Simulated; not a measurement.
AgBiSe$_{2}$: computed properties

Level of theory: DFT PBE, scalar-relativistic, plane waves, PAW.

Cutoff 420 eV; k points 12×12×12 on the computed 4-atom cell (Γ-centred); Gaussian smearing, width 0.01 eV; no spin polarisation.

The structure is relaxed at this level of theory with its symmetry kept. Whether it is the stable form of this composition wasn't checked.

```yaml
crystal:
  lattice:
    - [2.09878, 1.21173, 6.62064]
    - [-2.09878, 1.21173, 6.62064]
    - [0.00000, -2.42347, 6.62064]
  atoms:
    - { symbol: Ag, position: [0.00000, 0.00000, 0.00000] }
    - { symbol: Bi, position: [0.50000, 0.50000, 0.50000] }
    - { symbol: Se, position: [0.74558, 0.74558, 0.74558] }
    - { symbol: Se, position: [0.25442, 0.25442, 0.25442] }
```

| Quantity | Value |
| --- | --- |
| Space group | R-3m (No. 166) |
| Volume per atom | 25.26 Å³ |
| Formation energy from the elements' standard states (uncorrected) | -0.264 eV/atom |
| Kohn–Sham band gap | 0.18 eV |
| Löwdin character of the top 1 eV of the valence band | Se 4p 71 %, Ag 4d 16 % |
| Löwdin character of the lowest 1 eV of the conduction band | Bi 6p 51 %, Se 4p 19 %, Ag 5s 17 %, unprojected 4 % |
| Bader charges (e) | Ag (1 in the cell) 0.34, Bi (1 in the cell) 1.02, Se (2 in the cell) -0.68 |

Spin-orbit coupling is left out, which matters for the bands of heavy elements.

Cost: 4 timed runs behind this needed 4.6 s to 2 min of wall time each, on one thread (processor not recorded). Among them: PBE single point, 2 min. The program was a development build.
